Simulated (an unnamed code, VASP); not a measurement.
# One calculation of ScHO2, two programs

Contents of INCAR:

```
SYSTEM = ScHO2
PREC = Accurate
ENCUT = 520
EDIFF = 1E-7
ISMEAR = -1
SIGMA = 0.05
LREAL = .FALSE.
LASPH = .TRUE.
NELM = 60
ALGO = Normal
ISIF = 2
LWAVE = .FALSE.
LCHARG = .FALSE.
GGA = PE
NBANDS = 34
```

Contents of KPOINTS:

```
Automatic mesh
0
G
  8 7 4
  0 0 0
```

POSCAR

```
ScHO2
1.0
    3.3790757147      0.0000000000      0.0000000000
    0.5987105358      3.7847565449      0.0000000000
    1.0370973727      0.3411419171      7.0396205534
Sc O H
2 4 2
Direct
    0.4345550000      0.8068050000      0.3063680000
    0.5888210000      0.1878450000      0.6835640000
    0.9575560000      0.8478570000      0.1633240000
    0.0586020000      0.1593440000      0.8411560000
    0.7057740000      0.7049190000      0.5722970000
    0.2844590000      0.2920350000      0.4312430000
    0.0199170000      0.0308070000      0.9756270000
    0.0285710000      0.4724810000      0.4869340000
```

input.yaml

```yaml
crystal:
  lattice:
    - [3.3790757147, 0.0, 0.0]
    - [0.5987105358, 3.7847565449, 0.0]
    - [1.0370973727, 0.3411419171, 7.0396205534]
  atoms:
    - { symbol: Sc, position: [0.434555, 0.806805, 0.306368] }
    - { symbol: Sc, position: [0.588821, 0.187845, 0.683564] }
    - { symbol: O, position: [0.957556, 0.847857, 0.163324] }
    - { symbol: O, position: [0.058602, 0.159344, 0.841156] }
    - { symbol: O, position: [0.705774, 0.704919, 0.572297] }
    - { symbol: O, position: [0.284459, 0.292035, 0.431243] }
    - { symbol: H, position: [0.019917, 0.030807, 0.975627] }
    - { symbol: H, position: [0.028571, 0.472481, 0.486934] }
hamiltonian:
  xc: pbe
  pseudopotentials: { kind: paw }
kpoints:
  mp_grid: { grid: [8, 7, 4] }
scf:
  occupations: { method: fermi_dirac, width: 0.05 }
output:
  forces: true
  stress: true
  eigenvalues: true
  write_density: true
  write_potential: true
  elf: true
  volumetric_format: npy
```

Change from the starting cell: volume scaled by 0.98.

Alike in both runs: task single point; functional PBE; k mesh 8 × 7 × 4; occupations fermi-dirac, width 0.05 eV; no spin polarisation.

|  | VASP | unnamed code |
| --- | --- | --- |
| version | VASP 6.6.1 | unnamed code |
| potentials or method | VASP PAW PBE potentials, release 64 (Sc_sv, O, H) | unnamed-code PAW |
| plane-wave cutoff (eV) | 520 | 420 |
| valence electrons in the cell | 48 | 48 |

|  | VASP | unnamed code | unnamed code less VASP |
| --- | --- | --- | --- |
| gap on the k mesh at the Fermi level (eV) | 4.55 | 4.56 | +0.014 |
| least direct gap on the mesh (eV) | 4.59 | 4.61 | +0.014 |
| pressure (GPa) | 3.6 | 2.9 | -0.68 |
| largest component of the traceless stress (GPa) | 0.69 | 0.52 | -0.168 |
| rms of the force components (eV/Å) | 0.099 | 0.079 | -0.0198 |

Atom by atom the forces differ by 0.039 eV/Å (rms over components).

Caveats: an odd mesh through Γ misses points on the zone boundary, where band edges often lie (VASP); odd divisions of the mesh miss points on the zone boundary, where band edges often lie, so the gap on the mesh can be too wide (unnamed code); the pressure holds a Pulay correction of +0.6 GPa for the finite cutoff (unnamed code).

Time and hardware:

|  | VASP | unnamed code |
| --- | --- | --- |
| wall time | not given | 7.9 s |
| run on | 1 core | 4 threads |
| processor | Intel Xeon Platinum 8488C (Sapphire Rapids) | Arm Neoverse V2 |
| launch command | `mpirun -np 1 vasp_std > vasp.out` | `dft run input.yaml --threads 4 --pin off --max-ram 10240MiB --backend cpu --events-out ev --progress --plain --runs-dir out` |

Each run was timed once on a shared host, so it is rough. A time includes anything else that the run computed. The unnamed code was a development build.
